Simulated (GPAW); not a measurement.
Runs of GPAW 26.7.0 on NbW. Symmetry: Cmmm, No. 65, orthorhombic system. Conventional cell: a = 3.235 Å, b = 4.547 Å, c = 4.598 Å, α = 90.00°, β = 90.00°, γ = 90.00°. Around W (site symmetry mmm) lie 4 W at 2.79 Å and 4 Nb at 2.81 Å. Nb (site symmetry mmm) is surrounded by 4 Nb at 2.79 Å and 4 W at 2.81 Å. The cell comes from a database or a generator and needn't be the stable form of this composition.

| level | gap on the mesh (eV) | pressure (GPa) | relaxed volume (Å³/atom) |
| --- | --- | --- | --- |
| PBEsol+D3 | none | 0.1 | (b) |
| PBEsol+D3(BJ) | none | 0.1 | 15.90 |
| PBEsol | none | 0.0 | (a) |
| PBEsol+D4 | none | 0.0 | 16.21 |
| PBEsol+D3(BJ)+ATM | none | 0.1 | 16.00 |

Alike in all rows: task relaxation of cell and atoms; potentials or basis PAW data sets generated in the run's folder for this functional, pw; no spin polarisation; cell relaxed; k mesh 7 × 7 × 4; cutoff (eV) 600; smearing fermi-dirac 0.05 eV.

Q: Fill in the values left out.

A: (a) 16.39; (b) 15.93.

Caveats: the real-space grid changes only in steps as the cell moves; pairwise dispersion overbinds metals, which lowers pressure and volume (some runs).

A k mesh can miss the band edges, and the runs leave out spin-orbit coupling on Nb, W.

A gap of «none» marks a metal or a gap under the smearing width.

Run times: 5 timed runs behind this (inputs of 2 atoms) took 1.8 to 2.3 min of wall time each (median 2.3 min), on one thread of Arm Neoverse V2. Of these: PBEsol cell relaxation, 1.8 min; PBEsol+D4 cell relaxation, 1.9 min; PBEsol+D3 cell relaxation, 2.3 min; PBEsol+D3(BJ) cell relaxation, 2.3 min. The times give a sense of scale, and aren't a controlled comparison. The hosts were shared, so the times are rough.
